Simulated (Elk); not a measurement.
**Moving the volume of the cell in HgTe**

The structure is cubic, space group F-43m (No. 216). The conventional cell has a = 6.429 Å, b = 6.429 Å, c = 6.429 Å, α = 90.00°, β = 90.00°, γ = 90.00°. Hg (site symmetry -43m) is surrounded by 4 Te at 2.78 Å. Around Te (site symmetry -43m) lie 4 Hg at 2.78 Å.

Kept alike: task band structure; functional PBEsol; k mesh 7 × 7 × 7; occupations fermi-dirac, width 0.05 eV; no spin polarisation. Program: Elk, all-electron APW+lo. The mesh is that of the run's cell of 2 atoms. No spin-orbit coupling.

| volume of cell, f (times the cell shown) | free energy over the lowest row (meV/atom) |
| --- | --- |
| 0.85 | 225.12 |
| 0.9 | 107.60 |
| 0.95 | 39.23 |
| 1 | 4.15 |
| 1.05 | 0.00 |
| 1.1 | 13.10 |

The cell shown is the unstrained one; x, y and z are its Cartesian axes; atoms keep their fractions. For a metal such a mesh leaves the last digits unconverged.

What does the volume of the cell change here?

The free energy is lowest at 1.05, and 225.12 meV an atom higher at 0.85.

Cost: 6 timed runs behind this (PBEsol band structure; inputs of 2 atoms) took 27 to 35 s of wall time each (median 31 s), on 2 threads of Arm Neoverse V1. Launch command: `OMP_NUM_THREADS=2 elk`. The hosts were shared with other jobs, which can slow a run.
